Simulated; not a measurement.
# LaPd2Ge2 (I4/mmm): equation of state

The task here is to estimate one member of a computed series from the others.

Program: an electronic-structure code. Level of theory: DFT PBE, scalar-relativistic, plane waves, PAW. These are calculated values, not measurements.

### The structure to begin with

It takes space group I4/mmm (No. 139, tetragonal). The conventional cell has a = 4.410 Å, b = 4.410 Å, c = 10.199 Å, α = 90.00°, β = 90.00°, γ = 90.00°. La (site symmetry 4/mmm) is surrounded by 10 Ge at 3.37 to 3.83 Å and 8 Pd at 3.37 Å. Ge (site symmetry 4mm) is surrounded by 1 Ge at 2.53 Å and 4 Pd at 2.55 Å. Pd (site symmetry -4m2) has 4 Ge at 2.55 Å as nearest neighbours.

Coordinates:

```
CELL_PARAMETERS angstrom
-2.20491 2.20491 5.09927
2.20491 -2.20491 5.09927
2.20491 2.20491 -5.09927
ATOMIC_POSITIONS crystal
La 0.00000 0.00000 0.00000
Ge 0.62415 0.62415 0.00000
Ge 0.37585 0.37585 0.00000
Pd 0.25000 0.75000 0.50000
Pd 0.75000 0.25000 0.50000
```

An earlier run at PBE left this cell at 19.833 Å³/atom and 0.00 GPa (12×12×12 mesh).

Volume factors to run: 0.980, 1.020, 0.960, 1.040.

The first run:

The input, input.yaml:

```yaml
crystal:
  lattice:
    - [-2.1901081664, 2.1901081664, 5.0650412332]
    - [2.1901081664, -2.1901081664, 5.0650412332]
    - [2.1901081664, 2.1901081664, -5.0650412332]
  atoms:
    - { symbol: La, position: [0.0, 0.0, 0.0] }
    - { symbol: Ge, position: [0.6241519378, 0.6241519378, 0.0] }
    - { symbol: Ge, position: [0.3758480622, 0.3758480622, 0.0] }
    - { symbol: Pd, position: [0.25, 0.75, 0.5] }
    - { symbol: Pd, position: [0.75, 0.25, 0.5] }
basis:
  ecutwfc: 420
  ecutrho_ratio: 4
kpoints:
  mp_grid: { grid: [12, 12, 12] }
hamiltonian:
  xc: pbe
scf:
  occupations: { method: gaussian, width: 0.05 }
output:
  forces: true
  stress: true
  eigenvalues: true
relax:
  f_tol: 0.01
  max_steps: 40
  cell: { stress_tol: 0.1, fix: [volume] }
```

Command:

```bash
dft run input.yaml --threads 2 --pin off --max-ram 5120MiB --backend cpu --events-out ev --progress --plain --runs-dir out
```

Steps of the session up to this table: Scaling the volume by 0.980; Volume × 1.020; Scaling the volume by 0.960; Scaling the volume by 1.040.

One table of the session follows, with a row left open; its other results are not shown here.

It belongs to the step «The fit». 

| volume (Å³/atom) | energy (meV/atom) | pressure (GPa) |
| --- | --- | --- |
| 19.039 | 11.03 | 4.63 |
| 19.436 | ? | ? |
| 19.833 | 0.00 | 0.00 |
| 20.229 | 2.45 | -1.93 |
| 20.626 | 9.41 | -3.64 |

**Question.** Estimate the row for volume (Å³/atom) = 19.436.

Worked estimate for «energy (meV/atom)». A straight line through the neighbours (19.039, 11.03) and (19.833, 0.00) gives 11.03 + (0.00 − 11.03) × (19.436 − 19.039) / (19.833 − 19.039) = 5.51; a parabola fitted to 3 rows on both sides gives 2.86.

As computed: energy (meV/atom): 2.65; pressure (GPa): 2.18. In «energy (meV/atom)» the line misses by +2.86 and the parabola by +0.21.

Wall time of the runs with 5 atoms in the input, where recorded: PBE fixed-volume relaxation (4 runs), 85 to 88 s each; PBE single point, 2 min. They ran on 2 threads of Arm Neoverse V1. Each time covers all that its run computed. The hosts were shared, and the program was a development build.
